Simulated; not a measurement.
# Mg₂SnO₄: 25Mg NMR of the central transition

Cell: a computed structure from the Materials Project (it need not be an observed phase), atoms as given.

Space group Imma (No. 74); a = 6.0441, b = 6.2228, c = 8.6045 Å.

```
site  Wyckoff  site symmetry       x       y       z
 Mg1       4e            mm2  0.5000  0.7500  0.3618
 Mg3       4c          .2/m.  0.7500  0.2500  0.2500
  Sn       4b          2/m..  0.5000  0.0000  0.0000
  O7       8i            .m.  0.7663  0.2500  0.4966
  O8       8h            m..  0.0000  0.4816  0.2641
```

One atom of each set is listed; the run and its k-mesh use a cell of 14 atoms with edges of 6.11, 6.11, 6.11 Å.

Level of theory: DFT, PBE, plane waves and PAW, scalar-relativistic, 420 eV cutoff, Γ-centred 6×6×6 k-points, Fermi–Dirac smearing 0.02 eV.

25Mg has I = 5/2 and Q = 199.4 mb (Pyykkö 2018); at 28.2 T its Larmor frequency is ν₀ = 73.6 MHz. Only the quadrupole interaction is simulated: positions count from each site's isotropic chemical shift, and J coupling is left out, as are shift anisotropy and dipolar coupling, which fast spinning averages.

Simulated pattern of one Mg site (fast magic-angle spinning, Gaussian broadening 0.08 kHz):

```json
{"offset (kHz)": "-3.973", "height": "0"}
{"offset (kHz)": "-3.848", "height": "1"}
{"offset (kHz)": "-3.723", "height": "7"}
{"offset (kHz)": "-3.598", "height": "7"}
{"offset (kHz)": "-3.473", "height": "7"}
{"offset (kHz)": "-3.348", "height": "8"}
{"offset (kHz)": "-3.223", "height": "8"}
{"offset (kHz)": "-3.097", "height": "8"}
{"offset (kHz)": "-2.972", "height": "8"}
{"offset (kHz)": "-2.847", "height": "9"}
{"offset (kHz)": "-2.722", "height": "11"}
{"offset (kHz)": "-2.597", "height": "34"}
{"offset (kHz)": "-2.472", "height": "45"}
{"offset (kHz)": "-2.347", "height": "55"}
{"offset (kHz)": "-2.222", "height": "86"}
{"offset (kHz)": "-2.096", "height": "77"}
{"offset (kHz)": "-1.971", "height": "61"}
{"offset (kHz)": "-1.846", "height": "56"}
{"offset (kHz)": "-1.721", "height": "54"}
{"offset (kHz)": "-1.596", "height": "53"}
{"offset (kHz)": "-1.471", "height": "53"}
{"offset (kHz)": "-1.346", "height": "55"}
{"offset (kHz)": "-1.221", "height": "58"}
{"offset (kHz)": "-1.096", "height": "63"}
{"offset (kHz)": "-0.970", "height": "74"}
{"offset (kHz)": "-0.845", "height": "100"}
{"offset (kHz)": "-0.720", "height": "79"}
{"offset (kHz)": "-0.595", "height": "64"}
{"offset (kHz)": "-0.470", "height": "56"}
{"offset (kHz)": "-0.345", "height": "39"}
{"offset (kHz)": "-0.220", "height": "2"}
{"offset (kHz)": "-0.095", "height": "0"}
```

(1) Which |C_Q| and η does the pattern imply?

## Answers

(1) The pattern spans 3.49 kHz before broadening and its centre of gravity is at -1.54 kHz, which fixes P_Q; the places of the horns and steps fix η. That gives P_Q = 4.34 MHz, |C_Q| = 4.30 MHz and η = 0.24, the values that the calculation gives site Mg3 (6 O at 2.09–2.12 Å). The other sites have |C_Q| = 2.68 MHz. The sign of C_Q can't be read from the pattern.

At this cell the PBE pressure is 5 GPa, so with PBE the cell would grow if it were relaxed. The entry's cell may itself be off. The largest force is 0.3 eV/Å, so the atoms aren't at the calculated equilibrium and relaxing them would move these values.

Hardware: 1 thread of Intel Xeon 6975P-C (Granite Rapids) (x86_64; 48 cores open to the job, memory cap 2.5 GiB, no GPU), a shared host with a load of 0.4 a core. Wall time 21 s, CPU time 21 s, peak memory 0.77 GiB.
